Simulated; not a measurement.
Si: from supercell energies to defect levels (S on the Si site)

All numbers below come from an electronic-structure code, DFT PBE, scalar-relativistic, plane waves, PAW. (420 eV cutoff, 3×3×3 k-mesh, Gaussian smearing of 0.01 eV, collinear spin in charge +1 alone)

Host crystal, relaxed:

```xyz
2
Lattice="0.0000 2.7350 2.7350 2.7350 0.0000 2.7350 2.7350 2.7350 0.0000" Properties=species:S:1:pos:R:3 pbc="T T T"
Si    4.1026    4.1026    4.1026
Si    2.7350    2.7350    2.7350
```

The S on the Si site was set at (0.750, 0.750, 0.750) of the host cell, in a supercell of 32 sites (655 Å³), relaxed at fixed cell in each charge q, from a start with the atoms near it displaced at random. The host's Kohn–Sham gap is 0.61 eV and its static dielectric constant 13.0 (mean). For each charge: the supercell's free energy over the neutral one with q electrons exchanged at the valence band top, F(q) − F(0) + qE_v; the image-charge term; and the term that aligns the potential far from the defect with the host's.

| q | F(q) − F(0) + qE_v (eV) | image charge (eV) | alignment (eV) |
| --- | --- | --- | --- |
| +2 | -1.151 | 0.738 | -0.081 |
| +1 | -0.619 | 0.184 | 0.022 |
| 0 | 0.000 | 0.000 | 0.000 |

Q: Add the terms and find the levels between neighbouring charges, ε(q/q′) = [A(q′) − A(q)]/(q − q′), with and without the two corrections.

A: A(q): -0.494 eV for +2, -0.412 eV for +1, 0.000 eV for 0.
```tsv
level	corrected (eV over E_v)	uncorrected (eV)
(+2/+1)	0.08	0.53
(+1/0)	0.41	0.62
```

As a check, a point charge in a simple cubic cell of this volume has q²αe²/(2εL) = 0.181 q² eV (e² = 14.40 eV Å, α = 2.837, L = 8.68 Å); the shape of the real cell can change it somewhat. The term grows as q², so it pushes donor levels down and acceptor levels up. The program doubts the alignment for q = +2, +1, so levels beside it are uncertain by about that term.

Q: Which of these charges is lowest with the Fermi level at the valence band top, at mid-gap and at the conduction band bottom?

A: The line A(q) + qE_F that lies lowest gives the charge: +2 at E_F = 0.00 eV, +1 at E_F = 0.30 eV, 0 at E_F = 0.61 eV. In charge +1 the cell has partly filled levels, from a carrier spread over the host's bands, a defect level that the small cell broadens into a band, or a degenerate defect level, so the levels beside it are doubtful. Without the alignment that the program doubts, the level (+2/+1) would lie at -0.02 eV, outside the gap, so these runs don't decide whether the defect changes charge there. Charges beyond those computed could lie lower near the band edges.

Q: The neutral defect forms at 1.26 eV with atoms taken from and returned to the elements. What are the formation energies at those three Fermi levels, and what share of sites would hold the defect at 1200 K with E_F at mid-gap, if the host still stood at that temperature?

A: E_f = E_f(0) + A(q) + qE_F = 0.76, 1.15, 1.26 eV. In the dilute limit the share is exp(−E_f/k_BT) = exp(−1.151/0.1034) = 1.5×10⁻⁵, leaving out degeneracy and vibrational entropy. Both elements stand at their elemental potentials, a limit that the host or competing compounds often put out of reach. The small cell and the narrow Kohn–Sham gap leave errors of tenths of an eV or more, which change the share by orders of magnitude.

Cost: 4 runs of about 44 core-minutes in all, on Intel Xeon Processor @ 2.10GHz (Emerald Rapids) (shared hosts).